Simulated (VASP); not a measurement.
# InAs (P6_3mc) in VASP: notebook

Aim: see how the results for InAs move with the level of theory and the settings. Levels: LDA, r2SCAN. Tasks: elastic constants, equation of state.

Program: VASP 6.6.1. These are calculated values, not measurements. Logs are shortened: lines on timing, memory, paths and dates and some standing lists are left out, and cuts for length are marked.

### 1 Starting point

The structure is hexagonal, space group P6_3mc (No. 186). Conventional cell: a = 4.311 Å, b = 4.311 Å, c = 7.089 Å, α = 90.00°, β = 90.00°, γ = 120.00°. In (site symmetry 3m) is surrounded by 4 As at 2.64 to 2.65 Å. As (site symmetry 3m) is surrounded by 4 In at 2.64 to 2.65 Å.

Measurements of this composition are mostly on another form, of space group No. 216.

### 2 Elastic constants, LDA

POSCAR

```
InAs
1.0
    4.3113997005      0.0000000000      0.0000000000
   -2.1556998503      3.7337816665      0.0000000000
    0.0000000000      0.0000000000      7.0887855800
In As
2 2
Direct
    0.3333333333      0.6666666667      0.0005881400
    0.6666666667      0.3333333333      0.5005881400
    0.3333333333      0.6666666667      0.3749118600
    0.6666666667      0.3333333333      0.8749118600
```

INCAR.step1

```
PREC = Accurate
ENCUT = 600
EDIFF = 1E-8
ISMEAR = 0
SIGMA = 0.02
LREAL = F
LASPH = T
NELM = 80
ALGO = Normal
ISIF = 3
LWAVE = F
LCHARG = F
IBRION = 2
NSW = 40
EDIFFG = -0.002
```

INCAR.step2

```
PREC = Accurate
ENCUT = 600
EDIFF = 1E-8
ISMEAR = 0
SIGMA = 0.02
LREAL = F
LASPH = T
NELM = 80
ALGO = Normal
ISIF = 3
LWAVE = F
LCHARG = F
IBRION = 6
NFREE = 2
POTIM = 0.015
NSW = 1
```

KPOINTS

```
Automatic mesh
0
Gamma
  5 5 3
```

Potentials or basis: VASP PAW LDA potentials, release 64 (In_d, As).

On the command line:

```bash
$ cat potpaw_LDA.64/In_d/POTCAR potpaw_LDA.64/As/POTCAR > POTCAR
$ cp INCAR.step1 INCAR
$ mpirun -np 1 vasp_std > vasp.out
$ cp CONTCAR POSCAR
$ cp INCAR.step2 INCAR
$ mpirun -np 1 vasp_std > vasp.out
```

OUTCAR:

```text
PREC = Accurate
   ENCUT = 600
   EDIFF = 1E-8
   ISMEAR = 0
   LREAL = F
   LASPH = T
   NELM = 80
   ISIF = 3
   IBRION = 6
   NFREE = 2
   POTIM = 0.015
   NSW = 1

 ion  position               nearest neighbor table
   1  0.333  0.667  0.001-   4 2.61   4 2.61   4 2.61   3 2.62
   2  0.667  0.333  0.501-   3 2.61   3 2.61   3 2.61   4 2.62
   3  0.333  0.667  0.375-   2 2.61   2 2.61   2 2.61   1 2.62
   4  0.667  0.333  0.875-   1 2.61   1 2.61   1 2.61   2 2.62

  LATTYP: Found a hexagonal cell.
 ALAT       =     4.2594162212
 C/A-ratio  =     1.6433274472

  Lattice vectors:

 A1 = (   4.2594162212,   0.0000000000,   0.0000000000)
 A2 = (  -2.1297081107,   3.6887626529,   0.0000000000)
 A3 = (   0.0000000000,   0.0000000000,   6.9996155853)

Analysis of symmetry for initial positions (statically):
=====================================================================
 Subroutine PRICEL returns:
 Original cell was already a primitive cell.

 Routine SETGRP: Setting up the symmetry group for a
 hexagonal supercell.

 Subroutine GETGRP returns: Found 12 space group operations
 (whereof  6 operations were pure point group operations)
 out of a pool of 24 trial point group operations.

The static configuration has the point symmetry C_3v.
 The point group associated with its full space group is C_6v.

Analysis of symmetry for dynamics (positions and initial velocities):
=====================================================================
 Subroutine PRICEL returns:
 Original cell was already a primitive cell.

 Routine SETGRP: Setting up the symmetry group for a
 hexagonal supercell.

 Subroutine GETGRP returns: Found 12 space group operations
 (whereof  6 operations were pure point group operations)
 out of a pool of 24 trial point group operations.

The dynamic configuration has the point symmetry C_3v.
 The point group associated with its full space group is C_6v.

 Subroutine INISYM returns: Found 12 space group operations
 (whereof  6 operations are pure point group operations),
 and found     1 'primitive' translations

----------------------------------------------------------------------------------------

                                     Primitive cell

  volume of cell :     109.9778

  direct lattice vectors                    reciprocal lattice vectors
     4.259416221  0.000000000  0.000000000     0.234773957  0.135546807  0.000000000
    -2.129708111  3.688762653  0.000000000    -0.000000000  0.271093614  0.000000000
     0.000000000  0.000000000  6.999615585     0.000000000  0.000000000  0.142864988

  length of vectors
     4.259416221  4.259416221  6.999615585     0.271093614  0.271093614  0.142864988

  position of ions in fractional coordinates (direct lattice)
     0.333333333  0.666666667  0.000809856
     0.666666667  0.333333333  0.500809856
     0.333333333  0.666666667  0.374690144
     0.666666667  0.333333333  0.874690144

  ion indices of the primitive-cell ions
   primitive index   ion index
                 1           1
                 2           2
                 3           3
                 4           4

----------------------------------------------------------------------------------------

 KPOINTS: Automatic mesh

Automatic generation of k-mesh.
 Grid dimensions read from file:
[... 79 lines left out ...]
   LEPSILON=     F    determine dielectric tensor
   LRPA    =     F    only Hartree local field effects (RPA)
 finite differences with symmetry
 non-spin polarized calculation
 Gauss-broadening in eV      SIGMA  =   0.02
  energy-cutoff  :      600.00
  volume of cell :      109.98
 maximum number of plane-waves:      3712
 NGX is ok and might be reduce to    36
   NGX = 17   NGY = 17   NGZ = 27

--------------------------------------- Ionic step        1  -------------------------------------------

 number of electron      36.0000015 magnetization

 Free energy of the ion-electron system (eV)
  ---------------------------------------------------
  ext. energy  EPLUGINS =         0.00000000
  ---------------------------------------------------
  free energy    TOTEN  =       -17.96638810 eV

  energy without entropy =      -17.96608720  energy(sigma->0) =      -17.96623765

------------------------ aborting loop because EDIFF is reached ----------------------------------------

  FORCE on cell =-STRESS in cart. coord.  units (eV):
  Direction    XX          YY          ZZ          XY          YZ          ZX
  --------------------------------------------------------------------------------------
  -------------------------------------------------------------------------------------
  Total       -0.0036761     -0.0036761     -0.0020604      0.0000000      0.0000000      0.0000000
  in kB       -0.0535548     -0.0535548     -0.0300158      0.0000000      0.0000000      0.0000000
  external PRESSURE =      -0.0457085 kB  Pullay stress =       0.0000000 kB
[... 95 lines left out ...]
  FREE ENERGIE OF THE ION-ELECTRON SYSTEM (eV)
  ---------------------------------------------------
  free  energy   TOTEN  =       -17.9565837292 eV

  energy  without entropy=      -17.9565303754  energy(sigma->0) =      -17.95655705

[... ionic steps 4 to 18 ...]

--------------------------------------- Ionic step       19  -------------------------------------------

 number of electron      36.0000014 magnetization

------------------------ aborting loop because EDIFF is reached ----------------------------------------
[... 71 lines left out ...]
--------------------------------------- Ionic step       21  -------------------------------------------

 number of electron      36.0000014 magnetization

 Free energy of the ion-electron system (eV)
  ---------------------------------------------------
  ext. energy  EPLUGINS =         0.00000000
  ---------------------------------------------------
  free energy    TOTEN  =       -17.96531376 eV

  energy without entropy =      -17.96501285  energy(sigma->0) =      -17.96516330

 E-fermi :   4.4659     XC(G=0):  -9.4270

 val. band max:        4.4659017866   @ k =   0.0000   0.0000   0.0000
 cond. band min:       4.4659018756   @ k =   0.0000   0.0000   0.0000
 fundamental gap:      0.0000000889
 Fermi energy:         4.4659018311

 k-point     1 :       0.0000    0.0000    0.0000
  band No.  band energies     occupation
      1     -10.1114      2.00000
      2      -9.9800      2.00000
      3      -9.9727      2.00000
      4      -9.9727      2.00000
      5      -9.9472      2.00000
      6      -9.9472      2.00000
[... 320 lines left out ...]
  FREE ENERGIE OF THE ION-ELECTRON SYSTEM (eV)
  ---------------------------------------------------
  free  energy   TOTEN  =       -17.9653137552 eV

  energy  without entropy=      -17.9650128541  energy(sigma->0) =      -17.96516330

 INTERNAL STRAIN TENSORS FROM STRAINED CELLS
 ============================================

 INTERNAL STRAIN TENSOR FOR ION    1 for displacements in x,y,z  (eV/Angst):
          X           Y           Z          XY          YZ          ZX
  --------------------------------------------------------------------------------
  x     0.00000    -0.00000    -0.00000    -7.57773     0.00000    -5.20419
  y    -7.59041     7.60979     0.00000    -0.00009    -5.19526     0.00014
  z    -4.78075    -4.78577     8.98098    -0.00016    -0.02047     0.00005

 INTERNAL STRAIN TENSORS FROM DISPLACED ATOMS
 ============================================

 INTERNAL STRAIN TENSOR FOR ION    1 for displacements in x,y,z  (eV/Angst):
          X           Y           Z          XY          YZ          ZX
  --------------------------------------------------------------------------------
  x     0.00000    -0.00000    -0.00000    -7.92333     0.00000    -5.16391
  y    -7.92333     7.92333     0.00000    -0.00000    -5.16391     0.00000
  z    -4.82305    -4.82305     8.87568     0.00000     0.00000     0.00000

 INTERNAL STRAIN TENSOR FOR ION    4 for displacements in x,y,z  (eV/Angst):
          X           Y           Z          XY          YZ          ZX
  --------------------------------------------------------------------------------
  x    -0.00000     0.00000     0.00000     8.71037    -0.00000     5.18842
  y     8.71037    -8.71037     0.00000     0.00000     5.18841    -0.00000
  z     4.76495     4.76495    -8.92716    -0.00000     0.00000     0.00000

 Eigenvectors and eigenvalues of the dynamical matrix
 ----------------------------------------------------

   1 f  =    6.473445 THz    40.673857 2PiTHz  215.930896 cm-1    26.772007 meV
             X         Y         Z           dx          dy          dz
     -0.000000  2.459175  0.005669    -0.000000    0.000000   -0.444668
      2.129708  1.229588  3.505476    -0.000000    0.000000   -0.444668
     -0.000000  2.459175  2.622687     0.000000   -0.000000    0.549791
      2.129708  1.229588  6.122495     0.000000   -0.000000    0.549791
[... 71 lines left out ...]
  12 f/i=    0.003947 THz     0.024798 2PiTHz    0.131648 cm-1     0.016322 meV
             X         Y         Z           dx          dy          dz
     -0.000000  2.459175  0.005669     0.000000   -0.000000    0.549791
      2.129708  1.229588  3.505476     0.000000   -0.000000    0.549791
     -0.000000  2.459175  2.622687     0.000000   -0.000000    0.444668
      2.129708  1.229588  6.122495     0.000000   -0.000000    0.444668

--------------------------------------------------------------------------------------------------------

 ELASTIC MODULI CONTR FROM IONIC RELAXATION (kBar)
 Direction    XX          YY          ZZ          XY          YZ          ZX
 --------------------------------------------------------------------------------
 XX        -407.9350    235.7015    159.8993      0.0000     -0.0000     -0.0000
 YY         235.7015   -407.9350    159.8993      0.0000      0.0000      0.0000
 ZZ         159.8993    159.8993   -296.8967     -0.0000      0.0000     -0.0000
 XY           0.0000      0.0000     -0.0000   -321.8183     -0.0000      0.0000
 YZ          -0.0000      0.0000      0.0000      0.0000   -102.0571      0.0000
 ZX          -0.0000      0.0000     -0.0000     -0.0000      0.0000   -102.0571
 --------------------------------------------------------------------------------

 TOTAL ELASTIC MODULI (kBar)
 Direction    XX          YY          ZZ          XY          YZ          ZX
 --------------------------------------------------------------------------------
 XX         841.6290    600.9067    335.0261     -0.0000     -0.0000     -0.0000
 YY         600.9067    841.6290    335.0261     -0.0000      0.0000      0.0000
 ZZ         335.0261    335.0261   1181.1811     -0.0000      0.0000     -0.0000
 XY          -0.0000     -0.0000     -0.0000    120.3611     -0.0000     -0.0000
 YZ          -0.0000      0.0000      0.0000      0.0000    197.3971     -0.0000
 ZX          -0.0000      0.0000     -0.0000      0.0000     -0.0000    197.3970
 --------------------------------------------------------------------------------
```

Wall time 7 min (1 thread of Intel Xeon 6975P-C (Granite Rapids), shared host); peak memory 0.35 GiB.

Results:

```yaml
Relaxed_volume: 27.49 Å³/atom
Relaxed_cell: a = 4.259 Å, b = 4.259 Å, c = 7.000 Å, α = 90.00°, β = 90.00°, γ = 120.00°
Space_group_after_relaxing_to_0.05_Å: P6_3mc (No. 186)
Voigt_bulk_modulus: 60 GPa
Highest_phonon_frequency_at_Γ_LO-TO_splitting_left_out: 216 cm⁻¹
```

Step by step:
```tsv
step	energy change (eV)	largest force (eV/Å)	pressure (GPa)	volume (Å³)
1	0.0000	0.0182	-2.02	114.11
2	-0.0220	0.0019	0.97	108.27
3	-0.0271	0.0079	0.00	109.98
4	-0.0271	0.0076	0.04	109.90
5	-0.0271	0.0036	-0.01	110.01
6	-0.0271	0.0039	-0.01	110.00
7	-0.0272	0.0020	-0.01	109.99
8	-0.0272	0.0006	0.00	109.98
```

Final structure:
```xyz
4
Lattice="4.2594 0.0000 0.0000 -2.1297 3.6888 0.0000 0.0000 0.0000 6.9996" Properties=species:S:1:pos:R:3 pbc="T T T"
In    0.0000    2.4592    0.0057
In    2.1297    1.2296    3.5055
As    0.0000    2.4592    2.6227
As    2.1297    1.2296    6.1225
```

Phonon frequencies in cm⁻¹ (negative: imaginary):
| q point | frequencies |
| --- | --- |
| (0.000, 0.000, 0.000) | 0 0 0 36 36 148 196 196 206 214 214 216 |

Elastic tensor in Voigt notation (GPa, in the Cartesian axes of the cell as first typed):
```
 84  60  34   0   0   0
 60  84  34   0   0   0
 34  34 118   0   0   0
  0   0   0  20   0   0
  0   0   0   0  20   0
  0   0   0   0   0  12
```

Clamped-ion elastic tensor (GPa):
```
125  37  18   0   0   0
 37 125  18   0   0   0
 18  18 148   0   0   0
  0   0   0  30   0   0
  0   0   0   0  30   0
  0   0   0   0   0  44
```

(Continued in part 2 of 2.)
